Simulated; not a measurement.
## CuAu$_{3}$: levels along high-symmetry lines

```
Cu Au
1.0
     3.98000    0.00000    0.00000
     0.00000    3.98000    0.00000
     0.00000    0.00000    3.98000
Cu Au
1 3
Direct
  0.00000 0.00000 0.00000
  0.00000 0.50000 0.50000
  0.50000 0.00000 0.50000
  0.50000 0.50000 0.00000
```

Atom numbers follow the list: Cu1, Au2, Au3, Au4.

The geometry is COD entry 1510492, unchecked; take it as a test cell.

No spin–orbit coupling, which matters for the heavy atoms here.

Theory: DFT, PBE, all-electron LAPW, scalar-relativistic.

Settings: a Γ-centred 9×9×9 k mesh, Fermi–Dirac smearing of 0.05 eV, basis error target 1 meV/atom, no spin polarisation.

Points in fractions of the reciprocal vectors of this cell: Γ (0, 0, 0), X (0, 0.5, 0), M (0.5, 0.5, 0), R (0.5, 0.5, 0.5). The path joins them by straight lines in the order Γ–X–M–Γ–R–X–R–M; legs that retrace an earlier one aren't tabulated. Energies are in eV from the Fermi level.

(1) Is there a gap?

(2) List the levels between -14 and 8 eV at the symmetry points.

Results:

(1) none: bands cross the Fermi level, a metal.

(2) 
Γ: -9.97, -7.54, -6.71 (×3), -6.60 (×2), -4.17 (×3), -2.90 (×2), -1.94, -1.69 (×2), -1.56 (×3), -1.48 (×3), 0.98 (×3), 5.96 (×2), 6.76
X: -7.90, -6.92, -6.44, -6.28, -5.49 (×2), -5.23, -4.82 (×2), -4.77, -4.15, -3.95, -3.57 (×2), -3.39, -2.65, -2.31 (×2), -2.15, -1.94, -1.56, -1.48, 5.23, 5.63, 5.94 (×2), 6.42 (×2)
M: -6.48 (×2), -5.85, -5.60, -5.57, -5.55, -5.17 (×2), -4.78 (×2), -4.26, -3.96 (×2), -3.94, -3.32, -3.17, -3.03, -2.20, -2.19 (×2), -0.76, -0.21, -0.07 (×2)
R: -7.30, -7.24 (×3), -5.03 (×3), -4.22 (×3), -3.68 (×2), -1.92 (×3), -1.68 (×3), -1.64 (×2), -1.12, -1.08 (×3), 3.01 (×3), 4.15

The run behind this (4 atoms in its input) took 65 s of wall time on one thread (processor not recorded). Launch command: `dft run input.yaml --threads 1 --pin off --max-ram 3072MiB --backend cpu --events-out ev --progress --plain --runs-dir out`. The program was a development build.
